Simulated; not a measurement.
**PdRh: the effect of functional**

Crystal: PdRh.

```xyz
2
Lattice="1.3974 0.8068 4.5544 -1.3974 0.8068 4.5544 0.0000 -1.6135 4.5544" Properties=species:S:1:pos:R:3 pbc="T T T"
Pd    0.0000    0.0000    0.0000
Rh    0.0000    0.0000    6.8316
```

The cell comes from a database or a generator and needn't be the stable form of this composition.

The cell isn't the ideal one: volume scaled by 1.04.

Alike in all runs:

| Item | Value |
| --- | --- |
| Program | unnamed code |
| Task | single point |
| Potentials or basis | all-electron LAPW, scalar-relativistic |
| Basis error allowed | 0.001 eV/atom |
| k mesh | 11 × 11 × 11 |
| Occupations | fermi-dirac, width 0.05 eV |
| Spin | no spin polarisation |

```csv
functional,cutoff,pressure (GPa)
LDA,257 eV (chosen from the basis error),?
PBEsol,258 eV (chosen from the basis error),-18.1
r2SCAN,258 eV (chosen from the basis error),-14.0
```

Q: What does the run with functional LDA give?

A: Pressure -23.3 GPa.

Wall time of the runs with 2 atoms in the input: LDA single point, 96 s; PBEsol single point, 99 s; r2SCAN single point, 1.9 min. They ran on one thread of Arm Neoverse N1. Each time covers all that its run computed. The hosts were shared, and the program was a development build.
